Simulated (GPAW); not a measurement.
BaS:

```xyz
2
Lattice="0.0000 3.1938 3.1938 3.1938 0.0000 3.1938 3.1938 3.1938 0.0000" Properties=species:S:1:pos:R:3 pbc="T T T"
Ba    0.0000    0.0000    0.0000
S     3.1938    3.1938    3.1938
```

```yaml
Program: GPAW 26.7.0
Task: relaxation of cell and atoms
Functional: PBE
Potentials_or_basis: GPAW PAW data sets (gpaw-data 1.2.1)
Cutoff: 600 eV
Basis: pw
k_mesh: 7 × 7 × 7
Occupations: fermi-dirac, width 0.05 eV
Spin: no spin polarisation
```

At the start: pressure 1.2 GPa; volume 32.58 Å³/atom.

Problem. How do energy, volume and symmetry change on relaxing?

Solution. Over 7 steps the energy falls by 3.6 meV/atom and the volume is 33.57 Å³/atom (+3.1 %); space group Fm-3m (No. 225, to 0.05 Å).

Step by step:
| step | energy change (eV) | largest force (eV/Å) | pressure (GPa) | volume (Å³) |
| --- | --- | --- | --- | --- |
| 1 | 0.0000 | 0.0000 | 1.23 | 65.15 |
| 2 | -0.0018 | 0.0000 | 1.06 | 65.40 |
| 3 | -0.0045 | 0.0000 | 0.74 | 65.86 |
| 4 | -0.0066 | 0.0000 | 0.33 | 66.47 |
| 5 | -0.0072 | 0.0000 | -0.10 | 67.16 |
| 6 | -0.0072 | 0.0000 | -0.10 | 67.15 |
| 7 | -0.0072 | 0.0000 | -0.09 | 67.14 |

Final structure:
```cif
data_structure
_symmetry_space_group_name_H-M 'P 1'
_symmetry_Int_Tables_number 1
_cell_length_a 4.5622
_cell_length_b 4.5622
_cell_length_c 4.5622
_cell_angle_alpha 60.000
_cell_angle_beta 60.000
_cell_angle_gamma 60.000
_cell_volume 67.14
loop_
_atom_site_label
_atom_site_type_symbol
_atom_site_fract_x
_atom_site_fract_y
_atom_site_fract_z
_atom_site_occupancy
Ba1 Ba 0.00000 0.00000 0.00000 1
S1 S 0.50000 0.50000 0.50000 1
```

Caveat: the real-space grid changes only in steps as the cell moves.

Run time: the PBE cell relaxation behind this (2 atoms in its input) took 84 s on one thread of Arm Neoverse V1. The host was shared with other jobs, which can slow a run.
